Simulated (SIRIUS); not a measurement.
## Th in SIRIUS: convergence with empty bands

Crystal: Th.

```
Th
1.0
    -2.05500    2.05500    2.05500
     2.05500   -2.05500    2.05500
     2.05500    2.05500   -2.05500
Th
1
Direct
  0.00000 0.00000 0.00000
```

This isn't the form of Th at room conditions, which is fcc.

* Program: SIRIUS 7.12.0
* Task: single point
* Functional: PBE
* Potentials or basis: in-house norm-conserving actinide files, PBE (scalar relativistic)
* Cutoff: 960 eV
* Density cutoff: 3840 eV
* k mesh: 9 × 9 × 9
* Occupations: gaussian, width 0.05 eV
* Spin: no spin polarisation

These are the settings of the first run; the series varies empty bands, with any setting tied to it.

Hardware: 1 thread of AMD EPYC 9R45 96-Core Processor (Zen 5) (shared host).

| empty bands | energy less the tightest run, at zero smearing (meV/atom) | SCF cycles | CPU time (s) | peak memory (GiB) |
| --- | --- | --- | --- | --- |
| 1 | 0.00 | 25 | 17 | 0.25 |
| 2 | 0.00 | 26 | 18 | 0.25 |
| 3 | 0.00 | 24 | 18 | 0.25 |
| 4 | 0.00 | 27 | 23 | 0.25 |
| 6 | 0.00 | 25 | 23 | 0.25 |
| 10 | 0.00 | 19 | 16 | 0.25 |
| 16 | 0.00 | 11 | 13 | 0.26 |

Against the tightest run, the energy stays within 1 meV/atom from 1 on. The tightest run that finished is the yardstick and may itself not be fully converged.
